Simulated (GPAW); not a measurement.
# ScAs (Fm-3m) in GPAW: notebook

One crystal, ScAs, is run at these levels: PBE; tasks: single point.

Program: GPAW 26.7.0. These are calculated values, not measurements. Logs are shortened: lines on timing, memory, paths and dates and some standing lists are left out, and cuts for length are marked. The log counts tension as positive stress, the text compression.

### Step 1. Starting point

The structure is cubic, space group Fm-3m (No. 225). The conventional cell has a = 5.464 Å, b = 5.464 Å, c = 5.464 Å, α = 90.00°, β = 90.00°, γ = 90.00°. As (site symmetry m-3m) is surrounded by 6 Sc at 2.73 Å. Sc (site symmetry m-3m) is surrounded by 6 As at 2.73 Å.

### Step 2. Single point, PBE

Contents of run.py:

```python
from ase.dft.bandgap import bandgap
from ase.io import read, write
from ase.units import GPa
from gpaw import GPAW, PW

atoms = read('POSCAR')

calc = GPAW(mode=PW(600),
            xc='PBE',
            kpts={'size': (8, 8, 8), 'gamma': True},
            occupations={'name': 'methfessel-paxton', 'order': 0, 'width': 0.019000000000000003},
            nbands=18,
            convergence={'density': 1e-05, 'energy': 1e-05},
            maxiter=150,
            txt='gpaw.txt')
atoms.calc = calc
energy = atoms.get_potential_energy()
forces = atoms.get_forces()
stress = atoms.get_stress()
calc.write('gs.gpw')
write('result.traj', atoms)
print(f'Energy: {energy:.6f} eV')
print('Forces (eV/A):')
print(forces.round(4))
print('Stress (GPa):', (stress / GPa).round(3))
print('Fermi level:', round(calc.get_fermi_level(), 4), 'eV')
print(f'Gap: {bandgap(calc)[0]:.4f} eV, direct: {bandgap(calc, direct=True)[0]:.4f} eV')
```

Contents of POSCAR:

```
ScAs
1.0
    0.0000000000      2.7320000000      2.7320000000
    2.7320000000      0.0000000000      2.7320000000
    2.7320000000      2.7320000000      0.0000000000
As Sc
1 1
Direct
    0.5000000000      0.5000000000      0.5000000000
    0.0000000000      0.0000000000      0.0000000000
```

Potentials or basis: GPAW PAW data sets (gpaw-data 1.2.1), pw.

Launch:

```console
$ OMP_NUM_THREADS=1 python run.py
```

gpaw.txt:

```text
__  _  _
 | _ |_)|_||  |
 |__||  | ||/\| - 26.7.0

Input parameters:
  mode=PW(ecut=600.0),
  convergence={'density': 1e-05, 'energy': 1e-05},
  kpts=MonkhorstPack(size=(8, 8, 8), gamma=True),
  maxiter=150,
  nbands=18,
  occupations=Occupations(name='methfessel-paxton', order=0, width=0.019000000000000003),
  xc=XC(name='PBE')

Diagonalizing LCAO Hamiltonian
Converting LCAO to pw mode

                As

       Sc

Atoms  # Å, Bohr magnetons
|   | symbol |        x |        y |        z |    initial magnetic moments |
|---|--------|----------|----------|----------|-----------------------------|
| 0 |     As | 2.732000 | 2.732000 | 2.732000 | ( 0.0000,  0.0000,  0.0000) |
| 1 |     Sc | 0.000000 | 0.000000 | 0.000000 | ( 0.0000,  0.0000,  0.0000) |

Unit cell  # Å
| periodic |        x |        y |        z |  lengths |    angles |
|----------|----------|----------|----------|----------|-----------|
|      yes | 0.000000 | 2.732000 | 2.732000 | 3.863631 | 60.000000 |
|      yes | 2.732000 | 0.000000 | 2.732000 | 3.863631 | 60.000000 |
|      yes | 2.732000 | 2.732000 | 0.000000 | 3.863631 | 60.000000 |

Number of symmetries: 48
Symmetry operations  # r_c * U_cc + t_c -> r_c
|    | kind |            matrix            |
|----|------|------------------------------|
|  0 |  σ   |  1, 0, 0,  1, 0,-1,  1,-1, 0 |
|  1 |  C2  |  1, 0, 0,  1,-1, 0,  1, 0,-1 |
|  2 |  E   |  1, 0, 0,  0, 1, 0,  0, 0, 1 |
|  3 |  σ   |  1, 0, 0,  0, 0, 1,  0, 1, 0 |
|  4 |  C4  |  1, 0,-1,  1, 0, 0,  1,-1, 0 |
|  5 |  S6  |  1, 0,-1,  1,-1, 0,  1, 0, 0 |
|  6 |  σ   |  1, 0,-1,  0, 1,-1,  0, 0,-1 |
|  7 |  C3  |  1, 0,-1,  0, 0,-1,  0, 1,-1 |
|  8 |  S6  |  1,-1, 0,  1, 0, 0,  1, 0,-1 |
|  9 |  C4  |  1,-1, 0,  1, 0,-1,  1, 0, 0 |
| 10 |  C3  |  1,-1, 0,  0,-1, 1,  0,-1, 0 |
| 11 |  σ   |  1,-1, 0,  0,-1, 0,  0,-1, 1 |
| 12 |  σ   |  0, 1, 0,  1, 0, 0,  0, 0, 1 |
| 13 |  C4  |  0, 1, 0,  0, 1,-1, -1, 1, 0 |
| 14 |  C3  |  0, 1, 0,  0, 0, 1,  1, 0, 0 |
| 15 |  S6  |  0, 1, 0, -1, 1, 0,  0, 1,-1 |
| 16 |  C2  |  0, 1,-1,  1, 0,-1,  0, 0,-1 |
| 17 |  σ   |  0, 1,-1,  0, 1, 0, -1, 1, 0 |
| 18 |  S4  |  0, 1,-1,  0, 0,-1,  1, 0,-1 |
| 19 |  C4  |  0, 1,-1, -1, 1, 0,  0, 1, 0 |
| 20 |  C3  |  0, 0, 1,  1, 0, 0,  0, 1, 0 |
| 21 |  σ   |  0, 0, 1,  0, 1, 0,  1, 0, 0 |
| 22 |  S6  |  0, 0, 1,  0,-1, 1, -1, 0, 1 |
| 23 |  C4  |  0, 0, 1, -1, 0, 1,  0,-1, 1 |
| 24 |  S4  |  0, 0,-1,  1, 0,-1,  0, 1,-1 |
| 25 |  C3  |  0, 0,-1,  0, 1,-1,  1, 0,-1 |
| 26 |  C2  |  0, 0,-1,  0,-1, 0, -1, 0, 0 |
| 27 |  S6  |  0, 0,-1, -1, 0, 0,  0,-1, 0 |
| 28 |  S4  |  0,-1, 1,  1,-1, 0,  0,-1, 0 |
| 29 |  C4  |  0,-1, 1,  0, 0, 1, -1, 0, 1 |
| 30 |  C2  |  0,-1, 1,  0,-1, 0,  1,-1, 0 |
| 31 |  σ   |  0,-1, 1, -1, 0, 1,  0, 0, 1 |
| 32 |  C3  |  0,-1, 0,  1,-1, 0,  0,-1, 1 |
| 33 |  S6  |  0,-1, 0,  0, 0,-1, -1, 0, 0 |
| 34 |  S4  |  0,-1, 0,  0,-1, 1,  1,-1, 0 |
| 35 |  C2  |  0,-1, 0, -1, 0, 0,  0, 0,-1 |
| 36 |  C2  | -1, 1, 0,  0, 1, 0,  0, 1,-1 |
| 37 |  S6  | -1, 1, 0,  0, 1,-1,  0, 1, 0 |
| 38 |  S4  | -1, 1, 0, -1, 0, 1, -1, 0, 0 |
| 39 |  C3  | -1, 1, 0, -1, 0, 0, -1, 0, 1 |
| 40 |  S6  | -1, 0, 1,  0, 0, 1,  0,-1, 1 |
| 41 |  C2  | -1, 0, 1,  0,-1, 1,  0, 0, 1 |
| 42 |  C3  | -1, 0, 1, -1, 1, 0, -1, 0, 0 |
| 43 |  S4  | -1, 0, 1, -1, 0, 0, -1, 1, 0 |
| 44 |  C2  | -1, 0, 0,  0, 0,-1,  0,-1, 0 |
| 45 |  i   | -1, 0, 0,  0,-1, 0,  0, 0,-1 |
| 46 |  σ   | -1, 0, 0, -1, 1, 0, -1, 0, 1 |
| 47 |  C2  | -1, 0, 0, -1, 0, 1, -1, 1, 0 |

BZ-sampling:
  Number of BZ points: 512
  Number of IBZ points: 29

  Monkhorst-Pack size: [8, 8, 8]
  Monkhorst-Pack shift: [0.0625, 0.0625, 0.0625]

K-points  # in reciprocal-cell coordinates
|     |                                coordinates |     weight |
|-----|--------------------------------------------|------------|
|   0 | (  0.00000000,   0.00000000,   0.00000000) | 0.00195312 |
|   1 | (  0.12500000,   0.12500000,   0.00000000) | 0.01171875 |
|   2 | (  0.12500000,   0.12500000,   0.12500000) | 0.01562500 |
|   3 | (  0.25000000,   0.12500000,   0.12500000) | 0.02343750 |
|   4 | (  0.25000000,   0.25000000,   0.00000000) | 0.01171875 |
|   5 | (  0.25000000,   0.25000000,   0.12500000) | 0.04687500 |
|   6 | (  0.25000000,   0.25000000,   0.25000000) | 0.01562500 |
|   7 | (  0.37500000,   0.25000000,  -0.37500000) | 0.04687500 |
|   8 | (  0.37500000,   0.25000000,   0.12500000) | 0.04687500 |
|   9 | (  0.37500000,   0.25000000,   0.25000000) | 0.04687500 |
| ... |                                            |            |
|  28 | (  0.50000000,   0.50000000,   0.50000000) | 0.00781250 |

Plane wave coefficients: 1380
Cutoff: 600.0 eV

Spin-components: 1 (collinear spins)
Bands:           18
Projectors:      11
Spin-degeneracy: 2
Datatype:        complex128

Parallelization:
  kpt:    1
  domain: 1
  band:   1

Density:
  Valence electrons: 16.0
  Components: 1
  Grid points: [24 24 24]
  Charge: 0.0  # |e|

Potential:
  Grid points: [24 24 24]

species:
  As:
    name:    Arsenic
    Z:       33.0
    valence: 5
    core:    28
    charge:  0.0  # [|e|]
    compensation charges:
      type: gauss
      rc: 0.33  # [Å]
      lmax: 2
    cutoffs:
      filter: 1.87  # [Å]
      core: 2.96  # [Å]
    projectors
    | kind |    occ | energy [eV] | rcut [Å] |
    |------|--------|-------------|----------|
    |   4s |  2.000 |     -14.487 |    1.058 |
    |   4p |  3.000 |      -5.196 |    1.058 |
    |    s |        |      12.725 |    1.058 |
    |    p |        |      22.016 |    1.058 |
    |    d |        |       0.000 |    1.058 |

    Using partial waves for As as LCAO basis

  Sc:
    name:    Scandium
    Z:       21.0
    valence: 11
    core:    10
    charge:  0.0  # [|e|]
    compensation charges:
      type: gauss
      rc: 0.39  # [Å]
      lmax: 2
    cutoffs:
      filter: 2.14  # [Å]
      core: 1.08  # [Å]
    projectors
    | kind |    occ | energy [eV] | rcut [Å] |
    |------|--------|-------------|----------|
    |   3s |  2.000 |     -55.031 |    1.228 |
    |   4s |  2.000 |      -4.183 |    1.228 |
    |   3p |  6.000 |     -33.625 |    1.281 |
    |   4p |  0.000 |      -1.467 |    1.281 |
    |   3d |  1.000 |      -3.233 |    1.196 |
    |    d |        |      23.979 |    1.196 |

    Using partial waves for Sc as LCAO basis

Reference energy: -82291.856721  # eV

eigensolver:
  PPCG
  Converge bands: occupied
  niter=2

density mixing:
  MSR1-Mixer
  Pratt-step length: 0.05
  Maximum mixing coefficient: 0.75
  Old densities: 10
  SVD Regularization: 0.005
  Good broyden scale: 1.0
  Trust region scale: 1.0
  Backstep threshold: 4.0
  History deletion threshold: 6.0
  Fourier metric: weight=20.0, sigma=0.015

occupation numbers:
  Methfessel-Paxton:
    width: 0.0190  # eV
    order: 0

poisson solver:
  ecut: 4800.0  # eV

xc functional:
  name: PBE with 2 nearest neighbor stencil

convergence criteria:
- Maximum integral of absolute [dens]ity change: 1e-05 electrons / valence electron
- Maximum [total energy] change in last 3 cyles: 1e-05 eV / valence electron
- Maximum integral of absolute [eigenst]ate change: 4e-08 eV^2 / valence electron
maximum number of iterations: 150

SCF iterations
|iter     | |      energy | eigst |  dens |
|---------|-|-------------|-------|-------|
|iter:   1| |  -12.310376 | -0.02 |       |
|iter:   2| |  -12.238434 | -1.88 | -1.13 |
|iter:   3| |  -12.085735 | -1.51 | -1.19 |
|iter:   4| |  -12.096508 | -3.09 | -1.63 |
|iter:   5| |  -12.101164 | -2.98 | -1.91 |
|iter:   6| |  -12.101166 | -5.06 | -3.52 |
|iter:   7| |  -12.101166c| -6.48 | -3.90 |
|iter:   8| |  -12.101166c| -7.48c| -4.51 |
|iter:   9| |  -12.101166c| -8.75c| -5.64c|

Converged in 9 steps
Energy contributions relative to reference atoms: (reference = -82291.856721)

Energy contributions:
  Kinetic:          14.389157
  Coulomb:         -14.116393
  Zero:              0.141533
  External:          0.000000
  Xc:              -12.515337
  Entropy:          -0.000251
  Spinorbit:         0.000000
  ----------------------------
  Free energy:     -12.101291
  Extrapolated:    -12.101166

dipole moment: (-14.639409, -14.639409, -14.639409)  # |e|*Ang

Fermi level: 6.888
Eigenvalues  # (at kpt = [0.000, 0.000, 0.000])
| band index |      eig [eV] | occ [0-2] |
|------------|---------------|-----------|
|          0 |       -42.665 |     2.000 |
|          1 |       -21.264 |     2.000 |
|          2 |       -21.264 |     2.000 |
|          3 |       -21.264 |     2.000 |
|          4 |        -4.703 |     2.000 |
|          5 |         7.855 |     0.000 |
|          6 |         7.855 |     0.000 |
|          7 |         7.855 |     0.000 |
|          8 |         7.926 |     0.000 |
|          9 |         7.926 |     0.000 |
|         10 |         7.926 |     0.000 |
|         11 |         8.350 |     0.000 |
|         12 |         8.350 |     0.000 |
|        ... |               |           |
|         17 |        18.317 |     0.000 |

No gap
No difference between direct/indirect transitions

Forces  # eV/Ang
|       x |        y |        z |
|---------|----------|----------|
| 0.00000 | -0.00000 | -0.00000 |  # As   0
| 0.00000 |  0.00000 |  0.00000 |  # Sc   1

Stress tensor  # eV/Ang^3
|         x |         y |         z |
|-----------|-----------|-----------|
| -0.005798 |  0.000000 | -0.000000 |
|  0.000000 | -0.005798 |  0.000000 |
| -0.000000 |  0.000000 | -0.005798 |

# Writing to gs.gpw (mode='')
```

Run time: 14 s. Hardware: 1 thread of Arm Neoverse V2, shared host; peak memory 0.16 GiB.

What came out:

* Free energy: -12.1013 eV
* Pressure: 0.9 GPa
* Band gap on the k mesh: none (metal or under the smearing width)

### Step 3. Single point, PBE

run.py: that of step 2 with these lines changed.

```diff
@@ -1,3 +1,4 @@
+from ase import Atoms
 from ase.dft.bandgap import bandgap
-from ase.io import read, write
+from ase.io import write
 from ase.units import GPa
@@ -5,3 +6,9 @@
 
-atoms = read('POSCAR')
+atoms = Atoms(['As', 'Sc'],
+              cell=[[0.0, 2.732, 2.732],
+                    [2.732, 0.0, 2.732],
+                    [2.732, 2.732, 0.0]],
+              scaled_positions=[[0.5, 0.5, 0.5],
+                                [0.0, 0.0, 0.0]],
+              pbc=True)
 
@@ -10,3 +17,3 @@
             kpts={'size': (8, 8, 8), 'gamma': True},
-            occupations={'name': 'methfessel-paxton', 'order': 0, 'width': 0.019000000000000003},
+            occupations={'name': 'methfessel-paxton', 'order': 0, 'width': 0.02},
             nbands=18,
```

Potentials or basis: GPAW PAW data sets (gpaw-data 1.2.1), pw.

Launch:

```console
$ OMP_NUM_THREADS=1 python run.py
```

gpaw.txt:

```text
__  _  _
 | _ |_)|_||  |
 |__||  | ||/\| - 26.7.0

Input parameters:
  mode=PW(ecut=600.0),
  convergence={'density': 1e-05, 'energy': 1e-05},
  kpts=MonkhorstPack(size=(8, 8, 8), gamma=True),
  maxiter=150,
  nbands=18,
  occupations=Occupations(name='methfessel-paxton', order=0, width=0.02),
  xc=XC(name='PBE')

Diagonalizing LCAO Hamiltonian
Converting LCAO to pw mode

                As

       Sc

Atoms  # Å, Bohr magnetons
|   | symbol |        x |        y |        z |    initial magnetic moments |
|---|--------|----------|----------|----------|-----------------------------|
| 0 |     As | 2.732000 | 2.732000 | 2.732000 | ( 0.0000,  0.0000,  0.0000) |
| 1 |     Sc | 0.000000 | 0.000000 | 0.000000 | ( 0.0000,  0.0000,  0.0000) |

Unit cell  # Å
| periodic |        x |        y |        z |  lengths |    angles |
|----------|----------|----------|----------|----------|-----------|
|      yes | 0.000000 | 2.732000 | 2.732000 | 3.863631 | 60.000000 |
|      yes | 2.732000 | 0.000000 | 2.732000 | 3.863631 | 60.000000 |
|      yes | 2.732000 | 2.732000 | 0.000000 | 3.863631 | 60.000000 |

Number of symmetries: 48
Symmetry operations  # r_c * U_cc + t_c -> r_c
|    | kind |            matrix            |
|----|------|------------------------------|
|  0 |  σ   |  1, 0, 0,  1, 0,-1,  1,-1, 0 |
|  1 |  C2  |  1, 0, 0,  1,-1, 0,  1, 0,-1 |
|  2 |  E   |  1, 0, 0,  0, 1, 0,  0, 0, 1 |
|  3 |  σ   |  1, 0, 0,  0, 0, 1,  0, 1, 0 |
|  4 |  C4  |  1, 0,-1,  1, 0, 0,  1,-1, 0 |
|  5 |  S6  |  1, 0,-1,  1,-1, 0,  1, 0, 0 |
|  6 |  σ   |  1, 0,-1,  0, 1,-1,  0, 0,-1 |
|  7 |  C3  |  1, 0,-1,  0, 0,-1,  0, 1,-1 |
|  8 |  S6  |  1,-1, 0,  1, 0, 0,  1, 0,-1 |
|  9 |  C4  |  1,-1, 0,  1, 0,-1,  1, 0, 0 |
| 10 |  C3  |  1,-1, 0,  0,-1, 1,  0,-1, 0 |
| 11 |  σ   |  1,-1, 0,  0,-1, 0,  0,-1, 1 |
| 12 |  σ   |  0, 1, 0,  1, 0, 0,  0, 0, 1 |
| 13 |  C4  |  0, 1, 0,  0, 1,-1, -1, 1, 0 |
| 14 |  C3  |  0, 1, 0,  0, 0, 1,  1, 0, 0 |
| 15 |  S6  |  0, 1, 0, -1, 1, 0,  0, 1,-1 |
| 16 |  C2  |  0, 1,-1,  1, 0,-1,  0, 0,-1 |
| 17 |  σ   |  0, 1,-1,  0, 1, 0, -1, 1, 0 |
| 18 |  S4  |  0, 1,-1,  0, 0,-1,  1, 0,-1 |
| 19 |  C4  |  0, 1,-1, -1, 1, 0,  0, 1, 0 |
| 20 |  C3  |  0, 0, 1,  1, 0, 0,  0, 1, 0 |
| 21 |  σ   |  0, 0, 1,  0, 1, 0,  1, 0, 0 |
| 22 |  S6  |  0, 0, 1,  0,-1, 1, -1, 0, 1 |
| 23 |  C4  |  0, 0, 1, -1, 0, 1,  0,-1, 1 |
| 24 |  S4  |  0, 0,-1,  1, 0,-1,  0, 1,-1 |
| 25 |  C3  |  0, 0,-1,  0, 1,-1,  1, 0,-1 |
| 26 |  C2  |  0, 0,-1,  0,-1, 0, -1, 0, 0 |
| 27 |  S6  |  0, 0,-1, -1, 0, 0,  0,-1, 0 |
| 28 |  S4  |  0,-1, 1,  1,-1, 0,  0,-1, 0 |
| 29 |  C4  |  0,-1, 1,  0, 0, 1, -1, 0, 1 |
| 30 |  C2  |  0,-1, 1,  0,-1, 0,  1,-1, 0 |
| 31 |  σ   |  0,-1, 1, -1, 0, 1,  0, 0, 1 |
| 32 |  C3  |  0,-1, 0,  1,-1, 0,  0,-1, 1 |
| 33 |  S6  |  0,-1, 0,  0, 0,-1, -1, 0, 0 |
| 34 |  S4  |  0,-1, 0,  0,-1, 1,  1,-1, 0 |
| 35 |  C2  |  0,-1, 0, -1, 0, 0,  0, 0,-1 |
| 36 |  C2  | -1, 1, 0,  0, 1, 0,  0, 1,-1 |
| 37 |  S6  | -1, 1, 0,  0, 1,-1,  0, 1, 0 |
| 38 |  S4  | -1, 1, 0, -1, 0, 1, -1, 0, 0 |
| 39 |  C3  | -1, 1, 0, -1, 0, 0, -1, 0, 1 |
| 40 |  S6  | -1, 0, 1,  0, 0, 1,  0,-1, 1 |
| 41 |  C2  | -1, 0, 1,  0,-1, 1,  0, 0, 1 |
| 42 |  C3  | -1, 0, 1, -1, 1, 0, -1, 0, 0 |
| 43 |  S4  | -1, 0, 1, -1, 0, 0, -1, 1, 0 |
| 44 |  C2  | -1, 0, 0,  0, 0,-1,  0,-1, 0 |
| 45 |  i   | -1, 0, 0,  0,-1, 0,  0, 0,-1 |
| 46 |  σ   | -1, 0, 0, -1, 1, 0, -1, 0, 1 |
| 47 |  C2  | -1, 0, 0, -1, 0, 1, -1, 1, 0 |

BZ-sampling:
  Number of BZ points: 512
  Number of IBZ points: 29

  Monkhorst-Pack size: [8, 8, 8]
  Monkhorst-Pack shift: [0.0625, 0.0625, 0.0625]

K-points  # in reciprocal-cell coordinates
|     |                                coordinates |     weight |
|-----|--------------------------------------------|------------|
|   0 | (  0.00000000,   0.00000000,   0.00000000) | 0.00195312 |
|   1 | (  0.12500000,   0.12500000,   0.00000000) | 0.01171875 |
|   2 | (  0.12500000,   0.12500000,   0.12500000) | 0.01562500 |
|   3 | (  0.25000000,   0.12500000,   0.12500000) | 0.02343750 |
|   4 | (  0.25000000,   0.25000000,   0.00000000) | 0.01171875 |
|   5 | (  0.25000000,   0.25000000,   0.12500000) | 0.04687500 |
|   6 | (  0.25000000,   0.25000000,   0.25000000) | 0.01562500 |
|   7 | (  0.37500000,   0.25000000,  -0.37500000) | 0.04687500 |
|   8 | (  0.37500000,   0.25000000,   0.12500000) | 0.04687500 |
|   9 | (  0.37500000,   0.25000000,   0.25000000) | 0.04687500 |
| ... |                                            |            |
|  28 | (  0.50000000,   0.50000000,   0.50000000) | 0.00781250 |

Plane wave coefficients: 1380
Cutoff: 600.0 eV

Spin-components: 1 (collinear spins)
Bands:           18
Projectors:      11
Spin-degeneracy: 2
Datatype:        complex128

Parallelization:
  kpt:    1
  domain: 1
  band:   1

Density:
  Valence electrons: 16.0
  Components: 1
  Grid points: [24 24 24]
  Charge: 0.0  # |e|

Potential:
  Grid points: [24 24 24]

species:
  As:
    name:    Arsenic
    Z:       33.0
    valence: 5
    core:    28
    charge:  0.0  # [|e|]
    compensation charges:
      type: gauss
      rc: 0.33  # [Å]
      lmax: 2
    cutoffs:
      filter: 1.87  # [Å]
      core: 2.96  # [Å]
    projectors
    | kind |    occ | energy [eV] | rcut [Å] |
    |------|--------|-------------|----------|
    |   4s |  2.000 |     -14.487 |    1.058 |
    |   4p |  3.000 |      -5.196 |    1.058 |
    |    s |        |      12.725 |    1.058 |
    |    p |        |      22.016 |    1.058 |
    |    d |        |       0.000 |    1.058 |

    Using partial waves for As as LCAO basis

  Sc:
    name:    Scandium
    Z:       21.0
    valence: 11
    core:    10
    charge:  0.0  # [|e|]
    compensation charges:
      type: gauss
      rc: 0.39  # [Å]
      lmax: 2
    cutoffs:
      filter: 2.14  # [Å]
      core: 1.08  # [Å]
    projectors
    | kind |    occ | energy [eV] | rcut [Å] |
    |------|--------|-------------|----------|
    |   3s |  2.000 |     -55.031 |    1.228 |
    |   4s |  2.000 |      -4.183 |    1.228 |
    |   3p |  6.000 |     -33.625 |    1.281 |
    |   4p |  0.000 |      -1.467 |    1.281 |
    |   3d |  1.000 |      -3.233 |    1.196 |
    |    d |        |      23.979 |    1.196 |

    Using partial waves for Sc as LCAO basis

Reference energy: -82291.856721  # eV

eigensolver:
  PPCG
  Converge bands: occupied
  niter=2

density mixing:
  MSR1-Mixer
  Pratt-step length: 0.05
  Maximum mixing coefficient: 0.75
  Old densities: 10
  SVD Regularization: 0.005
  Good broyden scale: 1.0
  Trust region scale: 1.0
  Backstep threshold: 4.0
  History deletion threshold: 6.0
  Fourier metric: weight=20.0, sigma=0.015

occupation numbers:
  Methfessel-Paxton:
    width: 0.0200  # eV
    order: 0

poisson solver:
  ecut: 4800.0  # eV

xc functional:
  name: PBE with 2 nearest neighbor stencil

convergence criteria:
- Maximum integral of absolute [dens]ity change: 1e-05 electrons / valence electron
- Maximum [total energy] change in last 3 cyles: 1e-05 eV / valence electron
- Maximum integral of absolute [eigenst]ate change: 4e-08 eV^2 / valence electron
maximum number of iterations: 150

SCF iterations
|iter     | |      energy | eigst |  dens |
|---------|-|-------------|-------|-------|
|iter:   1| |  -12.310373 | -0.02 |       |
|iter:   2| |  -12.238447 | -1.88 | -1.13 |
|iter:   3| |  -12.085761 | -1.51 | -1.19 |
|iter:   4| |  -12.096522 | -3.09 | -1.63 |
|iter:   5| |  -12.101170 | -2.98 | -1.91 |
|iter:   6| |  -12.101172 | -5.06 | -3.52 |
|iter:   7| |  -12.101172c| -6.48 | -3.90 |
|iter:   8| |  -12.101172c| -7.44c| -4.50 |
|iter:   9| |  -12.101172c| -8.71c| -5.64c|

Converged in 9 steps
Energy contributions relative to reference atoms: (reference = -82291.856721)

Energy contributions:
  Kinetic:          14.389162
  Coulomb:         -14.116397
  Zero:              0.141533
  External:          0.000000
  Xc:              -12.515337
  Entropy:          -0.000264
  Spinorbit:         0.000000
  ----------------------------
  Free energy:     -12.101304
  Extrapolated:    -12.101172

dipole moment: (-14.639409, -14.639409, -14.639409)  # |e|*Ang

Fermi level: 6.888
Eigenvalues  # (at kpt = [0.000, 0.000, 0.000])
| band index |      eig [eV] | occ [0-2] |
|------------|---------------|-----------|
|          0 |       -42.665 |     2.000 |
|          1 |       -21.264 |     2.000 |
|          2 |       -21.264 |     2.000 |
|          3 |       -21.264 |     2.000 |
|          4 |        -4.703 |     2.000 |
|          5 |         7.855 |     0.000 |
|          6 |         7.855 |     0.000 |
|          7 |         7.855 |     0.000 |
|          8 |         7.926 |     0.000 |
|          9 |         7.926 |     0.000 |
|         10 |         7.926 |     0.000 |
|         11 |         8.350 |     0.000 |
|         12 |         8.350 |     0.000 |
|        ... |               |           |
|         17 |        18.317 |     0.000 |

No gap
No difference between direct/indirect transitions

Forces  # eV/Ang
|        x |       y |       z |
|----------|---------|---------|
| -0.00000 | 0.00000 | 0.00000 |  # As   0
|  0.00000 | 0.00000 | 0.00000 |  # Sc   1

Stress tensor  # eV/Ang^3
|         x |         y |         z |
|-----------|-----------|-----------|
| -0.005798 |  0.000000 |  0.000000 |
|  0.000000 | -0.005798 | -0.000000 |
|  0.000000 | -0.000000 | -0.005798 |

# Writing to gs.gpw (mode='')
```

Wall time 14 s (1 thread of Arm Neoverse V2, shared host); peak memory 0.15 GiB.

What came out:

* Free energy: -12.1013 eV
* Pressure: 0.9 GPa
* Band gap on the k mesh: none (metal or under the smearing width)
